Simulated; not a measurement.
The system is NbB2.

```
Nb B
1.0
     3.08600    0.00000    0.00000
    -1.54300    2.67255    0.00000
     0.00000    0.00000    3.30600
Nb B
1 2
Direct
  0.00000 0.00000 0.00000
  0.66667 0.33333 0.50000
  0.33333 0.66667 0.50000
```

Base run:

```yaml
Program: an electronic-structure code
Functional: r2SCAN
Potentials_or_basis: built-in PAW
Cutoff: "500 eV (not typed: the program's choice for these potentials)"
k_mesh: 10 × 10 × 8
Occupations: fermi-dirac, width 0.05 eV
Spin: no spin polarisation
```

Its results: band gap on the k mesh none (metal or under the smearing width); pressure 4.8 GPa.

Problem. The run is repeated on the same cell with these changes: functional from r2SCAN to LDA; cutoff from 500 eV (not typed: the program's choice for these potentials) to 420 eV (not typed: the program's choice for these potentials). What comes out?

Solution. Band gap on the k mesh none (metal or under the smearing width); pressure -5.0 GPa.

Caveats: the PAW data sets come from PBE, with cores solved anew for the run's functional, which leaves a small shift of forces and pressure.

Wall-clock times with 3 atoms in the input: r2SCAN band structure, 3.4 s on 2 threads of Arm Neoverse V2; LDA band structure, 4.2 s on one thread of Intel Xeon at 2.3 GHz. The times give a sense of scale, and aren't a controlled comparison. The hosts were shared with other jobs. The program was a development build.
